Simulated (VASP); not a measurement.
Set up this calculation in VASP 6.6.1, as the native input.

```
Task                   : single point
Functional             : PBEsol
Potentials or basis    : VASP PAW PBE potentials, release 64 (Ag, Pt)
Cutoff                 : 520 eV
k mesh                 : 21 × 21 × 12
Occupations            : gaussian, width 0.15 eV
Spin                   : no spin polarisation
Dipole correction      : no
Further INCAR settings : ALGO = Fast; EDIFF = 1e-06; NBANDS = 18
```

The structure of AgPt lies in POSCAR:

```
AgPt
1.0
    2.8614834244      0.0000000000      0.0000000000
   -1.4307417122      2.4781173381      0.0000000000
    0.0000000000      0.0000000000      4.5358305860
Ag Pt
1 1
Direct
    0.0000000000      0.0000000000      0.5000000000
    0.6666666667      0.3333333333      0.0000000000
```

The cell comes from a database or a generator and needn't be the stable form of this composition.

One way to write it, as run:

INCAR

```
PREC     = Accurate       # precision mode
ENCUT    = 520            # plane-wave cutoff, eV
EDIFF    = 1E-6           # SCF threshold, eV
ISMEAR   = 0              # smearing method
SIGMA    = 0.15           # smearing width, eV
LREAL    = False          # projectors in reciprocal space
LASPH    = True           # aspherical terms in the spheres
NELM     = 100            # most SCF steps
ALGO     = Fast           # electronic algorithm
ISIF     = 2              # what is computed and relaxed
LWAVE    = False          # write WAVECAR
LCHARG   = False          # write CHGCAR
GGA      = PS             # functional
NBANDS   = 18             # bands
```

KPOINTS

```
regular mesh
0
Gamma
  21 21 12
```

Potentials or basis: VASP PAW PBE potentials, release 64 (Ag, Pt).

Launch:

```sh
$ cat potpaw_PBE.64/Ag/POTCAR potpaw_PBE.64/Pt/POTCAR > POTCAR
$ mpirun -np 1 vasp_std > vasp.out
```

It gave:

```yaml
Pressure: -4.8 GPa
Band_gap_on_the_k_mesh: none (metal or under the smearing width)
```

Caveat: the PAW data sets were made with another functional, which shifts forces and pressure a little.

It took 51 s on 1 thread of Intel(R) Xeon(R) 6975P-C (Granite Rapids) (shared host), peak memory 0.32 GiB.
